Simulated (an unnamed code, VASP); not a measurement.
**One calculation of InAs, two programs**

```
CELL_PARAMETERS angstrom
4.31140 0.00000 0.00000
-2.15570 3.73378 0.00000
0.00000 0.00000 7.08879
ATOMIC_POSITIONS crystal
In 0.33333 0.66667 0.00059
In 0.66667 0.33333 0.50059
As 0.33333 0.66667 0.37491
As 0.66667 0.33333 0.87491
```

Measurements of this composition are mostly on another form, of space group No. 216.

Alike in both runs: task relaxation of cell and atoms; functional PBE; k mesh 7 × 7 × 4; occupations fermi-dirac, width 0.05 eV; no spin polarisation.

|  | VASP | unnamed code |
| --- | --- | --- |
| version | VASP 6.6.1 | unnamed code |
| potentials or method | VASP PAW PBE potentials, release 64 (In_d_GW, As_GW) | unnamed-code PAW |
| plane-wave cutoff (eV) | 680 | 420 |
| valence electrons in the cell | 36 | 56 |

The unnamed code gave:

```
gap on the k mesh at the Fermi level, each at its own relaxed structure (eV) : none
relaxed volume (Å³/atom)                                                     : 29.61
relaxed cell length with the largest relative difference (Å)                 : 4.366
energy change over the relaxation (meV/atom)                                 : -6
```

**Question.** Which values does VASP return?

**Answer.** gap on the k mesh at the Fermi level, each at its own relaxed structure (eV): none; relaxed volume (Å³/atom): 29.59; relaxed cell length with the largest relative difference (Å): 4.365; energy change over the relaxation (meV/atom): -6.

A gap of «none» marks a metal or a gap that the smearing closes. The two sets of potentials don't hold the same shells in valence.

Caveats: this crystal is a semiconductor, whose small gap the functional closes, so the metal is an error of the method; the plane-wave basis is chosen anew once the cell has moved, so the energies of steps on either side of that aren't comparable (unnamed code).

Time and hardware:

|  | VASP | unnamed code |
| --- | --- | --- |
| wall time | not given | 34 s |
| run on | 1 core | 2 threads |
| processor | Intel Xeon 6975P-C (Granite Rapids) | Intel Xeon at 2.5 GHz (Skylake/Cascade Lake) |
| launch command | `mpirun -np 1 vasp_std > vasp.out` | `dft run input.yaml --threads 2 --pin off --max-ram 5632MiB --backend cpu --events-out ev --progress --plain --runs-dir out` |

Each time is that of a single run on a host shared with other jobs, which can slow it. The unnamed code's time covers its whole relaxation, of 5 steps. The unnamed code was a development build.
